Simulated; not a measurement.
# Cd2SeS (P3m1): band structure with PBEsol

Aim: the band structure of Cd2SeS with PBEsol.

All numbers are computed with an electronic-structure code; they aren't measurements. Logs are shortened: lines on timing, memory, paths and dates and some standing lists are left out, and cuts for length are marked.

### 1 The crystal as given

The structure is trigonal, space group P3m1 (No. 156). Conventional cell: a = 4.298 Å, b = 4.298 Å, c = 7.008 Å, α = 90.00°, β = 90.00°, γ = 120.00°. Cd (site symmetry 3m) is surrounded by 3 S at 2.60 Å and 1 Se at 2.69 Å. Cd (site symmetry 3m) is surrounded by 1 S at 2.58 Å and 3 Se at 2.66 Å. Se (site symmetry 3m) is surrounded by 4 Cd at 2.66 to 2.69 Å. S (site symmetry 3m) is surrounded by 4 Cd at 2.58 to 2.60 Å.

The cell comes from a database or a generator and needn't be the stable form of this composition.

### 2 Band structure, PBEsol

Contents of input.yaml:

```yaml
crystal:
  lattice:
    - [4.2976524075, 0.0, 0.0]
    - [-2.1488262038, 3.7218761616, 0.0]
    - [0.0, 0.0, 7.0078730001]
  atoms:
    - { symbol: Cd, position: [0.3333333333, 0.6666666667, 0.009644] }
    - { symbol: Cd, position: [0.0, 0.0, 0.490227] }
    - { symbol: Se, position: [0.3333333333, 0.6666666667, 0.625746] }
    - { symbol: S, position: [0.0, 0.0, 0.122382] }
hamiltonian:
  xc: pbesol
  pseudopotentials: { kind: paw }
kpoints:
  mp_grid: { grid: [7, 7, 4] }
  band_path:
    path:
      - [[0.0, 0.0, 0.0], [0.5, 0.0, 0.0], [0.3333333333, 0.3333333333, 0.0], [0.0, 0.0, 0.0], [0.0, 0.0, 0.5], [0.5, 0.0, 0.5], [0.3333333333, 0.3333333333, 0.5], [0.0, 0.0, 0.5]]
      - [[0.5, 0.0, 0.5], [0.5, 0.0, 0.0]]
      - [[0.3333333333, 0.3333333333, 0.0], [0.3333333333, 0.3333333333, 0.5]]
    npoints: 14
scf:
  occupations: { method: fermi_dirac, width: 0.05 }
  n_extra_bands: 10
output:
  forces: true
  stress: true
  eigenvalues: true
  fatbands: true
```

Potentials or basis: built-in PAW.

The run is started by

```bash
$ dft run input.yaml --threads 2 --pin off --max-ram 5632MiB --backend cpu --events-out ev --progress --plain --runs-dir out
```

The log of the run:

```text
Warning: RAYON_NUM_THREADS=2 ignored (pool sized by the plan → 2); use --threads N
scf.n_extra_bands = 10 over 31 filled bands (N_el = 62.0): the run solves 41 bands
Engine: dft, x86_64-unknown-linux-gnu
Pseudopotentials: kind: paw
Pseudopotential: Cd, paw, valence charge 20, recommended cutoff 420 eV (normal), Cd.paw
Pseudopotential: Se, paw, valence charge 16, recommended cutoff 420 eV (normal), Se.paw
Pseudopotential: S, paw, valence charge 6, recommended cutoff 420 eV (normal), S.paw
Functional definition: PBEsol
  exchange = pbesol_x
  correlation = pbesol_c
Crystal: 4 atoms, lattice volume = 112.093 Å³
Basis set: ecut = 420 eV, 2189 PW (Γ), exchange–correlation on 60×60×96 points (8 copies of the dense FFT grid, shifted against one another)
Bands: 41, of which v1, the nominal top of the filled ones, is band 31 counted from 1 (30 counted from 0)
Symmetry: 6 space group operations
Space group: P3m1 (ITA 156), of the structure as read, at distance tolerance 4.8e-5 Å
k-points: 28 of 196 (time reversal used)
Non-local potential: Cd, projectors of the file, l = 0: 3, l = 1: 2, l = 2: 2, l = 3: 1
Non-local potential: Se, projectors of the file, l = 0: 2, l = 1: 2, l = 2: 3, l = 3: 1
Non-local potential: S, projectors of the file, l = 0: 2, l = 1: 2, l = 2: 2
PAW form: soft (Blöchl's): semilocal exchange-correlation on the pseudo side does not see the compensation charge
PAW frozen core: Cd, regenerated for the run's functional, and the local potential with it (the file was generated under x = pbe(κ = 0.804, μ = 0.2195149727645171), c = pbe(β = 0.06672455060314922))
PAW frozen core: Se, regenerated for the run's functional, and the local potential with it (the file was generated under x = pbe(κ = 0.804, μ = 0.2195149727645171), c = pbe(β = 0.06672455060314922))
PAW frozen core: S, regenerated for the run's functional, and the local potential with it (the file was generated under x = pbe(κ = 0.804, μ = 0.2195149727645171), c = pbe(β = 0.06672455060314922))
PAW one-centre angular grid: Cd, 590 points (default); XC on 64 Gauss nodes
PAW one-centre angular grid: Se, 590 points (default); XC on 64 Gauss nodes
PAW one-centre angular grid: S, 110 points (default); XC on 64 Gauss nodes
Initial density: superposition of atomic densities (neutral atoms: chi_scale 0, normalization atom), corrected by the library's trained network
Initial wavefunctions: pseudopotential atomic-orbital guess
Functional: x = pbesol(κ = 0.804, μ = 0.12345679012345678), c = pbesol(β = 0.046)
SCF iter   1: F=—  HF=-22679.547823 eV  |F-HF|=—  |Δ(HF+E_count)|=         —  Δρ=4.72e-3  dr2=3.37e-2  ethr=1.77e-3  ⟨swp⟩=6.2  Hψ=4526  notcnv=0  defer=13
preconditioner: auto → Resta (q_TF=auto, 2.472 Å⁻¹)  ε∞=3.8  [insulator: Δε(μ)=0.515 eV  Ē_g=12.637 eV  σ=0.050 eV  W_gap=0.99  n_scr=34 (ndim 8)  ℏωp=21.0 eV  f_vac=0.184  D(μ)=0.00/eV (n_scr^D=0)  ε∞_Penn≈3.8]
SCF iter   2: F=—  HF=-22679.538957 eV  |F-HF|=—  |Δ(HF+E_count)|=   8.87e-3  Δρ=1.71e-3  dr2=5.16e-3  ethr=5.43e-5  ⟨swp⟩=2.9  Hψ=2178  notcnv=0  defer=69
SCF iter   3: F=—  HF=-22679.537843 eV  |F-HF|=—  |Δ(HF+E_count)|=   1.11e-3  Δρ=4.83e-4  dr2=3.37e-4  ethr=8.32e-6  ⟨swp⟩=2.0  Hψ=1523  notcnv=0  defer=69
SCF iter   4: F=—  HF=-22679.537938 eV  |F-HF|=—  |Δ(HF+E_count)|=   9.45e-5  Δρ=1.85e-4  dr2=5.65e-5  ethr=5.44e-7  ⟨swp⟩=2.0  Hψ=1549  notcnv=0  defer=69
SCF iter   5: F=—  HF=-22679.538004 eV  |F-HF|=—  |Δ(HF+E_count)|=   6.60e-5  Δρ=5.97e-5  dr2=7.33e-6  ethr=9.11e-8  ⟨swp⟩=2.0  Hψ=1714  notcnv=0  defer=69
SCF iter   6: F=—  HF=-22679.538014 eV  |F-HF|=—  |Δ(HF+E_count)|=   1.06e-5  Δρ=2.27e-5  dr2=7.71e-7  ethr=1.18e-8  ⟨swp⟩=2.0  Hψ=1714  notcnv=0  defer=69
SCF iter   7: F=—  HF=-22679.538016 eV  |F-HF|=—  |Δ(HF+E_count)|=   1.51e-6  Δρ=1.20e-5  dr2=1.51e-7  ethr=1.61e-10  ⟨swp⟩=9.7  Hψ=5598  notcnv=0
SCF iter   8: F=-22679.538016 eV  HF=-22679.538016 eV  |F-HF|=3.04e-8  |Δ(HF+E_count)|=   1.17e-7  Δρ=2.85e-6  dr2=1.17e-8  ethr=1.61e-10  ⟨swp⟩=5.0  Hψ=4374  notcnv=0
SCF 1 converged in 8 iterations: F = -22679.538016 eV  dr2 = 1.17e-8
NSCF: frozen V_eff on 129 k-points
SCF converged after 8 iterations
Free energy (F): -22679.538016 eV
Harris-Foulkes:  -22679.538016 eV  (|F-HF|=3.04e-8)
Internal energy: -22679.537968 eV  (E = F + TS)
E sigma→0 (E₀):  -22679.537992 eV
Entropy (-TS):   -0.000048 eV (-0.012 meV/atom)
Fermi energy:    6.705531 eV
--- Per-component energies (eV) ---
  E_band       = -1444.504935
  E_kinetic    = 1232.026537
  E_local      = -10818.528610  (includes V_loc(G=0)·N_el)
  E_nonlocal   = -490.355217
  E_hartree    = 5062.372846
  E_xc         = -548.203126
  E_vxc        = -624.662777  (∫ρ·V_xc dr)
  E_paw        = -10480.543889  (= ΣΔE_a)
  E_vpaw       = -867.734128  (= ΣTr[D̂ρ^β])
  E_aug_tail   = -0.000596  (compensation charges beyond the density's cutoff)
  E_ewald      = -6638.060231
  E_core_change = 1.754319  (= ΣΔE_core)
  E_smearing   = -0.000048  (= −TS)
  E_closure    = -0.000000  (closes the sum)
  Σ components = -22679.538016   (vs F -22679.538016, Δ=0.00e0)
--- Forces (eV/Å), atoms counted from 1 ---
  atom   1  Cd     0.00000000     0.00000000     0.02826769
  atom   2  Cd    -0.00000000    -0.00000000    -0.03143288
  atom   3  Se     0.00000000     0.00000000    -0.00309682
  atom   4  S     -0.00000000    -0.00000000     0.00624186
  max |Σ_I F_I| component: 2.01e-5 eV/Å
--- Stress (GPa, compression-positive) ---
       -2.948792       0.000000      -0.000000
        0.000000      -2.948792      -0.000000
       -0.000000      -0.000000      -2.954195
  P = ⅓ Tr σ = -2.9506 GPa (-29.506 kbar)
--- Band table (eV; the first three rows and the last of 28) ---
  k-point 0: bands = ["-95.0049", "-94.9142", "-56.1139", "-56.1006", "-56.1006", "-56.0180", "-56.0180", "-56.0051", "-40.1430", "-40.1390", "-40.1390", "-40.1312", "-40.1312", "-5.8901", "-5.4996", "-1.3412", "-1.3412", "-1.3250", "-1.2247", "-1.2247", "-1.0185", "-1.0185", "-0.9145", "-0.9145", "-0.6717", "2.1837", "5.5170", "5.5170", "6.2331", "6.3947", "6.3947", "6.9561", "8.6438", "12.3697", "12.3697", "12.6625", "13.4531", "13.4531", "13.6488", "15.7696", "15.7696"]
  k-point 1: bands = ["-95.0049", "-94.9142", "-56.1139", "-56.1006", "-56.1006", "-56.0180", "-56.0180", "-56.0051", "-40.1430", "-40.1390", "-40.1390", "-40.1312", "-40.1312", "-5.8409", "-5.5470", "-1.3383", "-1.3383", "-1.2849", "-1.2329", "-1.2329", "-1.0102", "-1.0102", "-0.9182", "-0.9182", "-0.8542", "2.6804", "5.1492", "5.5849", "5.5849", "6.3135", "6.3135", "7.9307", "8.7291", "12.1595", "12.4452", "12.4452", "13.0582", "13.1896", "13.1896", "16.0143", "16.2202"]
  k-point 2: bands = ["-95.0049", "-94.9142", "-56.1139", "-56.1006", "-56.1006", "-56.0180", "-56.0180", "-56.0051", "-40.1430", "-40.1390", "-40.1390", "-40.1312", "-40.1312", "-5.7633", "-5.6229", "-1.3348", "-1.3348", "-1.2415", "-1.2415", "-1.1677", "-1.0936", "-1.0012", "-1.0012", "-0.9229", "-0.9229", "3.7343", "3.8891", "5.6721", "5.6721", "6.2131", "6.2131", "8.5456", "8.8307", "11.8758", "12.3470", "12.6581", "12.6581", "12.8118", "12.8118", "16.4831", "16.6660"]
  k-point 27: bands = ["-95.0049", "-94.9142", "-56.1138", "-56.1008", "-56.1007", "-56.0182", "-56.0181", "-56.0051", "-40.1429", "-40.1391", "-40.1390", "-40.1312", "-40.1312", "-5.4929", "-5.3791", "-1.2103", "-1.2016", "-1.1671", "-1.1287", "-1.0283", "-1.0193", "-0.9679", "-0.9383", "-0.5827", "-0.5785", "2.4171", "2.5470", "4.0365", "4.3451", "5.1372", "5.3645", "10.0804", "10.1421", "11.7563", "12.0229", "12.4497", "12.8185", "14.3766", "14.5963", "15.8540", "16.2383"]
```

It took 38 s on 2 threads of AMD EPYC 7R43 (Zen 3), shared host; peak memory 0.61 GiB.

Results:

```
Free energy             : -22679.5380 eV
Pressure                : -3.0 GPa
Largest force           : 0.031 eV/Å
Band gap on the k mesh  : 0.56 eV, direct
Band gap along the path : 0.56 eV, direct
```

Forces on the atoms (eV/Å):
```
Cd   0.000  0.000  0.028
Cd   0.000  0.000 -0.031
Se   0.000  0.000 -0.003
S    0.000  0.000  0.006
```

Levels at the corners of the path, in eV from the valence-band top:
```
point  band 28  band 29  band 30  band 31  band 32  band 33  band 34  band 35
    Γ    -0.88    -0.16     0.00     0.00     0.56     2.25     5.97     5.97
    M    -2.55    -1.85    -1.30    -0.73     3.10     3.42     4.73     5.85
    K    -2.94    -1.89    -1.73    -1.61     4.31     4.31     4.73     6.72
    Γ    -0.88    -0.16     0.00     0.00     0.56     2.25     5.97     5.97
    A    -0.72    -0.72    -0.18    -0.18     2.15     2.44     5.48     5.95
    L    -1.56    -1.45    -1.22    -1.09     2.93     2.97     4.76     4.99
    H    -2.49    -2.19    -1.24    -1.00     3.74     3.78     5.51     5.62
    A    -0.72    -0.72    -0.18    -0.18     2.15     2.44     5.48     5.95
    L    -1.56    -1.45    -1.22    -1.09     2.93     2.97     4.76     4.99
    M    -2.55    -1.85    -1.30    -0.73     3.10     3.42     4.73     5.85
    K    -2.94    -1.89    -1.73    -1.61     4.31     4.31     4.73     6.72
    H    -2.49    -2.19    -1.24    -1.00     3.74     3.78     5.51     5.62
```

Caveat: the PAW data sets come from PBE, with cores solved anew for the run's functional, which leaves a small shift of forces and pressure.

### 3 The reference run

An earlier run on the cell as given: functional PBEsol; potentials or basis built-in PAW; cutoff 420 eV (not typed: the program's choice for these potentials); k mesh 7 × 7 × 4; occupations fermi-dirac, width 0.05 eV; no spin polarisation.

- Pressure: -3.0 GPa
- Largest force: 0.031 eV/Å
- Band gap on the k mesh: 0.56 eV, direct
